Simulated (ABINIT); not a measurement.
# BeTe (F-43m) in ABINIT: a series of runs, part 2 of 2

ABINIT 10.8.3 (patched build). Earlier steps stand in the parts before.

## (5) Band structure, SCAN

File run.abi:

```
# Datasets: ground state, then fixed potential
ndtset 2

# Pseudopotentials
pp_dirpath "./"
pseudos "Te.GGA_PBE-JTH.xml, Be.GGA_PBE-JTH.xml"

# Structure
acell 3.9173715678 3.9173715678 3.9173715678 Angstrom
rprim
     0.0000000000     0.7071067812     0.7071067812
     0.7071067812     0.0000000000     0.7071067812
     0.7071067812     0.7071067812     0.0000000000
ntypat 2
znucl 52 4
natom 2
typat 1 2
xcart
     4.1550000000     4.1550000000     4.1550000000
     0.0000000000     0.0000000000     0.0000000000 Angstrom

# Plane-wave basis
ecut 23.0
pawecutdg 45.0

# Exchange and correlation
ixc -263267
usekden 1
pawxcdev 0

# Bands and occupations
occopt 3
tsmear 0.05 eV

# SCF cycle
nstep 100

# Output
iomode 3
prtwf 0
prteig 0
prtebands 0
prtden1 1
prtkden1 1

# Dataset 1
kptopt1 1
ngkpt1 8 8 8
nshiftk1 1
shiftk1 0.0 0.0 0.0
nband1 9
tolvrs1 1.0e-7

# Dataset 2: bands along G-X-W-K-G-L-U-W-L-K
iscf2 -2
getden2 1
getkden2 1
nband2 15
nbdbuf2 4
tolwfr2 1.0e-11
kptopt2 -9
ndivsm2 5
prteig2 1
kptbounds2
     0.0000000000     0.0000000000     0.0000000000
     0.5000000000     0.0000000000     0.5000000000
     0.5000000000     0.2500000000     0.7500000000
     0.3750000000     0.3750000000     0.7500000000
     0.0000000000     0.0000000000     0.0000000000
     0.5000000000     0.5000000000     0.5000000000
     0.6250000000     0.2500000000     0.6250000000
     0.5000000000     0.2500000000     0.7500000000
     0.5000000000     0.5000000000     0.5000000000
     0.3750000000     0.3750000000     0.7500000000
```

The run is started by

```sh
> abinit run.abi > log 2>&1
```

It converged, with:

```
Free energy                                           : -30.1900 eV
Pressure                                              : 3.6 GPa
Band gap on the k mesh                                : 2.09 eV, indirect (least direct gap 3.98 eV)
Band gap along the path                               : 2.09 eV, indirect (least direct gap 3.98 eV)
Valence electrons inside the program's atomic spheres : Te 3.25; Be 2.52
```

Levels at the corners of the path, in eV from the valence-band top:
```csv
point,band 2,band 3,band 4,band 5,band 6,band 7,band 8,band 9,band 10
Γ,-13.12,0.00,0.00,0.00,3.98,3.98,3.98,4.72,9.50
X,-10.99,-5.62,-2.91,-2.91,2.09,2.82,11.13,11.13,13.21
W,-10.94,-5.06,-4.07,-3.56,5.68,6.04,6.38,7.01,12.42
K,-11.01,-5.24,-4.28,-2.46,2.90,5.81,8.94,9.39,10.17
Γ,-13.12,0.00,0.00,0.00,3.98,3.98,3.98,4.72,9.50
L,-11.57,-6.09,-1.24,-1.24,3.58,4.98,4.98,8.70,12.27
U,-11.01,-5.24,-4.28,-2.46,2.90,5.81,8.94,9.39,10.17
W,-10.94,-5.06,-4.07,-3.56,5.68,6.04,6.38,7.01,12.42
L,-11.57,-6.09,-1.24,-1.24,3.58,4.98,4.98,8.70,12.27
K,-11.01,-5.24,-4.28,-2.46,2.90,5.81,8.94,9.39,10.17
```

Caveat: totals of a meta-GGA on PAW files have another zero than those of a GGA; the PAW data sets were made with another functional, which shifts forces and pressure a little; spin-orbit coupling is left out, which moves the levels of the heavy elements. SCAN opens gaps a little over a GGA but as a rule still falls short of measured ones.

## (6) Equation of state, rPW86PBE

File run.abi:

```
# Datasets: one volume each
ndtset 7
getwfk -1
scalecart1 3*0.9795861087
scalecart2 3*0.9864848297
scalecart3 3*0.9932883884
scalecart4 3*1.0000000000
scalecart5 3*1.0066227096
scalecart6 3*1.0131594038
scalecart7 3*1.0196128224

# Pseudopotentials
pp_dirpath "./"
pseudos "Te.GGA_PBE-JTH.xml, Be.GGA_PBE-JTH.xml"

# Structure
acell 7.4027593915 7.4027593915 7.4027593915
rprim
     0.0000000000     0.7071067812     0.7071067812
     0.7071067812     0.0000000000     0.7071067812
     0.7071067812     0.7071067812     0.0000000000
ntypat 2
znucl 52 4
natom 2
typat 1 2
xred
     0.7500000000     0.7500000000     0.7500000000
     0.0000000000     0.0000000000     0.0000000000

# Plane-wave basis
ecut 517.016339 eV
pawecutdg 38.0

# k points
kptopt 1
ngkpt 8 8 8
nshiftk 1
shiftk 0.0 0.0 0.0

# Exchange and correlation
ixc -144130

# Bands and occupations
nband 9
occopt 3
tsmear 0.00183747

# SCF cycle
nstep 100
tolvrs 1.0e-9

# Output
iomode 3
prtwf 1
prtden 0
prteig 0
prtebands 0
enunit 1
```

Potentials or basis: JTH PAW PBE v2.0.

The run is started by

```sh
> abinit run.abi > log 2>&1
```

run.abo:

```text
.Version 10.8.3 of ABINIT
 DATASET    1 : space group F-4 3 m (#216); Bravais cF (face-center cubic)
================================================================================
 Values of the parameters that define the memory need for DATASET  1.
     intxc =       0    ionmov =       0      iscf =      17    lmnmax =       8
     lnmax =       4     mgfft =      30  mpssoang =       2    mqgrid =    3001
     natom =       2  nloc_mem =       2    nspden =       1   nspinor =       1
    nsppol =       1      nsym =      24    n1xccc =       1    ntypat =       2
    occopt =       3   xclevel =       2
       mpw =        1076          nfft =       27000          nkpt =          29
 PAW method is used; the additional fine FFT grid is defined by:
   mgfftf=        45    nfftf =     91125
================================================================================
================================================================================
[... 71 lines left out ...]
 DATASET    7 : space group F-4 3 m (#216); Bravais cF (face-center cubic)
[... 1382 lines left out ...]
                      -0.0000000000E+00 -0.0000000000E+00 -0.0000000000E+00
            fcart5    -0.0000000000E+00 -0.0000000000E+00 -0.0000000000E+00
                      -0.0000000000E+00 -0.0000000000E+00 -0.0000000000E+00
[... 38 lines left out ...]
                       0.0000000000E+00  0.0000000000E+00  0.0000000000E+00
           xangst1     4.0701802790E+00  4.0701802790E+00  4.0701802790E+00
                       0.0000000000E+00  0.0000000000E+00  0.0000000000E+00
           xangst2     4.0988444647E+00  4.0988444647E+00  4.0988444647E+00
                       0.0000000000E+00  0.0000000000E+00  0.0000000000E+00
           xangst3     4.1271132511E+00  4.1271132511E+00  4.1271132511E+00
                       0.0000000000E+00  0.0000000000E+00  0.0000000000E+00
           xangst4     4.1549999973E+00  4.1549999973E+00  4.1549999973E+00
                       0.0000000000E+00  0.0000000000E+00  0.0000000000E+00
           xangst5     4.1825173556E+00  4.1825173556E+00  4.1825173556E+00
                       0.0000000000E+00  0.0000000000E+00  0.0000000000E+00
           xangst6     4.2096773200E+00  4.2096773200E+00  4.2096773200E+00
                       0.0000000000E+00  0.0000000000E+00  0.0000000000E+00
           xangst7     4.2364912743E+00  4.2364912743E+00  4.2364912743E+00
                       0.0000000000E+00  0.0000000000E+00  0.0000000000E+00
             xred      7.5000000000E-01  7.5000000000E-01  7.5000000000E-01
                       0.0000000000E+00  0.0000000000E+00  0.0000000000E+00
 Calculation completed.
```

What came out:

| Item | Value |
| --- | --- |
| Equilibrium volume | 23.55 Å³/atom (rough: see the caveat) |
| Bulk modulus | 55 GPa (rough) |

Energy against volume, from the lowest point:
```
volume (Å³/atom)  energy (meV/atom)
          19.979             112.10
          20.404              82.16
          20.829              57.25
          21.254              36.93
          21.679              20.88
          22.104               8.70
          22.529               0.00
```

Caveat: pressures at fixed basis lie under the slope of the energies; the minimum lies near or beyond the end of the volumes run; the PAW data sets were made with another functional, which shifts forces and pressure a little. Spin-orbit coupling is left out, which matters for the levels of Te.

## (7) Summary

```csv
task,level,spin,cutoff (eV),fine-grid cutoff,gap on the mesh (eV),pressure (GPa)
equation of state,PBE,"SOC, no magnetisation",517,1034.03 eV,-,-
band structure,SOGGA,"SOC, no magnetisation",517,1034.03 eV,1.34,1.8
equation of state,PBE+D2,off,517,1034.03 eV,-,-
band structure,SCAN,off,626,1224.51 eV,2.09,3.6
equation of state,rPW86PBE,off,517,1034.03 eV,-,-
```

Alike in all rows: potentials or basis JTH PAW PBE v2.0; cell as given; k mesh 8 × 8 × 8; smearing fermi-dirac 0.05 eV.

Caveats: pressures at fixed basis lie under the slope of the energies (some runs); the PAW data sets were made with another functional, which shifts forces and pressure a little (some runs); the minimum lies near or beyond the end of the volumes run (some runs); totals of a meta-GGA on PAW files have another zero than those of a GGA (some runs); spin-orbit coupling is left out, which moves the levels of the heavy elements (some runs).

Total energies depend on the potentials used, so only differences within one code and one set of settings carry meaning.
